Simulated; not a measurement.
# AlGaN2: the cost of one run

Program: an electronic-structure code. Level of theory: DFT LDA, scalar-relativistic, plane waves, PAW. These are calculated values, not measurements.

1 further run of the same task is left out (set aside as unsound or not needed).

### 1 The system as given

The structure is trigonal, space group P3m1 (No. 156). Conventional cell: a = 3.119 Å, b = 3.119 Å, c = 5.052 Å, α = 90.00°, β = 90.00°, γ = 120.00°. Around Al (site symmetry 3m) lie 4 N at 1.88 to 1.89 Å. Ga (site symmetry 3m) has 4 N at 1.92 to 1.94 Å as nearest neighbours. N (site symmetry 3m) is surrounded by 3 Al at 1.89 Å and 1 Ga at 1.94 Å. N (site symmetry 3m) is surrounded by 1 Al at 1.88 Å and 3 Ga at 1.92 Å.

As a file:

```
CELL_PARAMETERS angstrom
3.11940 0.00000 0.00000
-1.55970 2.70148 0.00000
0.00000 0.00000 5.05209
ATOMIC_POSITIONS crystal
Al 0.00000 0.00000 0.99952
Ga 0.66667 0.33333 0.49720
N 0.66667 0.33333 0.11284
N 0.00000 0.00000 0.62684
```

It goes back to an entry of the Materials Project, which need not be the stable form.

It is the result of an earlier relaxation at this level (volume 10.64 Å³/atom; gap on the mesh: 3.09 eV).

### 2 Zero of energy

Reference values: F = -4971.9219 eV; pressure 0.00 GPa; largest force 0.001 eV/Å; gap on the mesh 3.09 eV. It was computed beforehand with the settings of the runs below.

### 3 Zone-centre phonons by finite displacements

Contents of input.yaml:

```yaml
crystal:
  lattice:
    - [3.1194019683, 0.0, 0.0]
    - [-1.5597009841, 2.7014813491, 0.0]
    - [0.0, 0.0, 5.0520929712]
  atoms:
    - { symbol: Al, position: [0.0, 0.0, 0.9995151741] }
    - { symbol: Ga, position: [0.6666666667, 0.3333333333, 0.4972036836] }
    - { symbol: "N", position: [0.6666666667, 0.3333333333, 0.1128430099] }
    - { symbol: "N", position: [0.0, 0.0, 0.6268381424] }
basis:
  ecutwfc: 420
kpoints:
  mp_grid: { grid: [12, 12, 6] }
hamiltonian:
  xc: lda
scf:
  occupations: { method: gaussian, width: 0.05 }
output:
  eigenvalues: true
phonons:
  method: fd
  supercell: [1, 1, 1]
  amplitude: 0.02
  eigenvectors: true
  dielectric: false
```

The run is started by

```bash
dft run input.yaml --threads 2 --pin off --max-ram 5120MiB --backend cpu --events-out ev --progress --plain --runs-dir out
```

What time and memory should one allow on 2 threads of Intel Xeon at 2.50GHz (Skylake/Cascade Lake), shared host?

About 2.1 min, with a peak of 0.55 GiB.
